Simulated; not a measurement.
A plane-wave DFT run (scalar-relativistic PAW potentials unless the input names others): input and command.

```yaml
crystal:
  lattice:
    - [1.2534231687, 0.7236642039, 10.6260756997]
    - [-1.2534231687, 0.7236642039, 10.6260756997]
    - [0.0, -1.4473284077, 10.6260756997]
  atoms:
    - { symbol: C, position: [0.0248215789, 0.0248215789, 0.0248215789] }
    - { symbol: C, position: [0.9751784211, 0.9751784211, 0.9751784211] }
    - { symbol: C, position: [0.1086886328, 0.1086886328, 0.1086886328] }
    - { symbol: C, position: [0.8913113672, 0.8913113672, 0.8913113672] }
    - { symbol: C, position: [0.158365367, 0.158365367, 0.158365367] }
    - { symbol: C, position: [0.841634633, 0.841634633, 0.841634633] }
    - { symbol: C, position: [0.374863656, 0.374863656, 0.374863656] }
    - { symbol: C, position: [0.625136344, 0.625136344, 0.625136344] }
    - { symbol: C, position: [0.4253184939, 0.4253184939, 0.4253184939] }
    - { symbol: C, position: [0.5746815061, 0.5746815061, 0.5746815061] }
basis:
  ecutwfc: 420
kpoints:
  mp_grid: { grid: [12, 11, 13] }
hamiltonian:
  xc: pbesol
scf:
  occupations: { method: gaussian, width: 0.05 }
  max_iter: 80
output:
  forces: true
  eigenvalues: true
  stress: true
```

```bash
dft run input.yaml --threads 2 --pin off --max-ram 5120MiB --backend cpu --events-out ev --progress --plain --runs-dir out
```

Abridged log:
```
Warning: crystal.symmetry: narrowed to the stabiliser of the k-point mesh — unitary ops 12 → 2; excluded 10 operations that carry a point of the 12×11×13 mesh (shift [0, 0, 0]) off the mesh (the run samples exactly the mesh kpoints.mp_grid names, as under crystal.symmetry.detect: false, and its converged state has the mesh's symmetry, not the crystal's; ε∞, the Born charges and the force constants of a linear response (`dielectric:` by the response, `phonons.method: dfpt`) are averaged over those of the crystal's operations that the state keeps within a tolerance, where `mesh_tensors`, `unaver ...
Pseudopotentials: kind: paw
Pseudopotential: C, paw, valence charge 4, recommended cutoff 420 eV (normal)
Functional definition: PBEsol
Crystal: 10 atoms, lattice volume = 57.831 Å³
Basis set: ecut = 420 eV, 1121 PW (Γ), FFT grids on a1−a3, a2−a3, a3, exchange–correlation on 36×36×144 points (8 copies of the dense FFT grid, shifted against one another)
Bands: 30, of which v1, the nominal top of the filled ones, is band 20 counted from 1 (19 counted from 0)
Symmetry: 2 space group operations
k-points: 859 of 1716
Initial density: superposition of atomic densities (neutral atoms: chi_scale 0, normalization atom), corrected by the library's trained network
Initial wavefunctions: pseudopotential atomic-orbital guess
Functional: x = pbesol(κ = 0.804, μ = 0.12345679), c = pbesol(β = 0.046)
SCF iter   1: F=—  HF=-2466.434483 eV  |F-HF|=—  |Δ(HF+E_count)|=         —  Δρ=6.31e-3  dr2=2.12e-2  ethr=1.77e-3  ⟨swp⟩=6.1  Hψ=121368  notcnv=0  defer=488
SCF iter   2: F=—  HF=-2466.428210 eV  |F-HF|=—  |Δ(HF+E_count)|=   6.27e-3  Δρ=2.43e-3  dr2=2.80e-3  ethr=5.30e-5  ⟨swp⟩=2.5  Hψ=50407  notcnv=0  defer=1537
SCF iter   3: F=—  HF=-2466.427586 eV  |F-HF|=—  |Δ(HF+E_count)|=   6.24e-4  Δρ=4.47e-4  dr2=1.90e-4  ethr=7.00e-6  ⟨swp⟩=2.7  Hψ=38897  notcnv=0  defer=706
automatic band count: iteration 3 solves 29 bands in place of 30: the levels show a gap, and the empty bands left out lie too high to hold charge; the band table lists the bands solved (type scf.n_extra_bands for more)
SCF iter   4: F=—  HF=-2466.427550 eV  |F-HF|=—  |Δ(HF+E_count)|=   3.64e-5  Δρ=1.51e-4  dr2=4.26e-6  ethr=4.74e-7  ⟨swp⟩=2.0  Hψ=33035  notcnv=0  defer=706
SCF iter   5: F=—  HF=-2466.427565 eV  |F-HF|=—  |Δ(HF+E_count)|=   1.49e-5  Δρ=1.78e-5  dr2=1.00e-7  ethr=1.06e-8  ⟨swp⟩=2.8  Hψ=41136  notcnv=0  defer=706
SCF iter   6: F=-2466.427565 eV  HF=-2466.427565 eV  |F-HF|=2.54e-10  |Δ(HF+E_count)|=   5.96e-9  Δρ=3.65e-6  dr2=2.71e-9  ethr=2.50e-10  ⟨swp⟩=8.5  Hψ=99560  notcnv=0
SCF 1 converged in 6 iterations: F = -2466.427565 eV  dr2 = 2.71e-9
SCF converged after 6 iterations
Free energy (F): -2466.427565 eV
Harris-Foulkes:  -2466.427565 eV  (|F-HF|=2.54e-10)
Internal energy: -2466.427565 eV  (E = F + TS)
E sigma→0 (E₀):  -2466.427565 eV
Fermi energy:    15.274779 eV
--- Forces (eV/Å), atoms counted from 1 ---
  atom   1  C     -0.00000519     0.00002445     0.03348323
  atom   2  C      0.00000519    -0.00002445    -0.03348323
  atom   3  C      0.00001554    -0.00001641    -0.03839100
  atom   4  C     -0.00001554     0.00001641     0.03839100
  atom   5  C     -0.00001160     0.00001852    -0.02567345
  atom   6  C      0.00001160    -0.00001852     0.02567345
  atom   7  C      0.00001404    -0.00002980    -0.01576483
  atom   8  C     -0.00001404     0.00002980     0.01576483
  atom   9  C     -0.00001029     0.00001630     0.01256215
  atom  10  C      0.00001029    -0.00001630    -0.01256215
--- Stress (GPa, compression-positive) ---
       -1.210072       0.000608      -0.000220
        0.000608      -1.210242      -0.000160
       -0.000220      -0.000161     -34.099852
  P = ⅓ Tr σ = -12.1734 GPa (-121.734 kbar)
```

One setting here is unusual or wrong in general: a mesh that breaks the symmetry (kpoints.mp_grid.grid: [12, 12, 12] → [12, 11, 13]). For this cell it did little harm to the result: the run converged in 6 SCF iterations (reference: 6) with an energy at zero smearing 0.01 meV/atom below the reference's, pressure -12.17 GPa, largest force 0.038 eV/Å, gap on the mesh 4.45 eV. The program drops the symmetry operations that the mesh breaks, which leaves more k-points to solve, 859 here. A reference run from the same start on usual settings converged with pressure -12.18 GPa, largest force 0.038 eV/Å, gap on the mesh 4.44 eV.

The run took 48 s on 2 threads of Intel(R) Xeon(R) Processor @ 2.70GHz, on a shared host, peak memory 1.2 GiB.